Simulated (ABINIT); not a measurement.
## Cr in ABINIT: the effect of functional

Crystal: Cr.

```xyz
2
Lattice="2.7140 0.0000 0.0000 -1.3570 2.3504 0.0000 0.0000 0.0000 4.4100" Properties=species:S:1:pos:R:3 pbc="T T T"
Cr    1.3570    0.7835    3.3075
Cr    0.0000    1.5669    1.1025
```

This isn't the form of Cr at room conditions, which is bcc.

Alike in all runs:

- Program: ABINIT 10.8.3 (patched build)
- Task: band structure
- Potentials or basis: JTH PAW PBE v2.0
- Cutoff: 762 eV
- k mesh: 9 × 9 × 5
- Occupations: fermi-dirac, width 0.05 eV
- Spin: collinear spin, ferromagnetic start
- Starting moments: [3.0, 3.0] μB

```tsv
functional	pressure (GPa)	moment (μB)
PBE	-25.3	1.66
LDA	-38.1	0.75
PBEsol	-32.1	1.51
RPBE	-20.6	2.00
BLYP	?	?
```

Question: What does the run with functional BLYP give?

Answer: Pressure -20.0 GPa; moment 1.17 μB.

Caveats: the PAW data sets were made with another functional, which shifts forces and pressure a little (some runs); the pressure on the cell as given is tens of GPa (some runs).

Cost: 5 timed runs behind this (inputs of 2 atoms) needed 3.7 to 4.2 min of wall time each (median 3.9 min), on one thread of Arm Neoverse V2. Of these: RPBE band structure, 3.7 min; BLYP band structure, 4.2 min. This isn't a like-for-like benchmark. The hosts were shared with other jobs, which can slow a run.
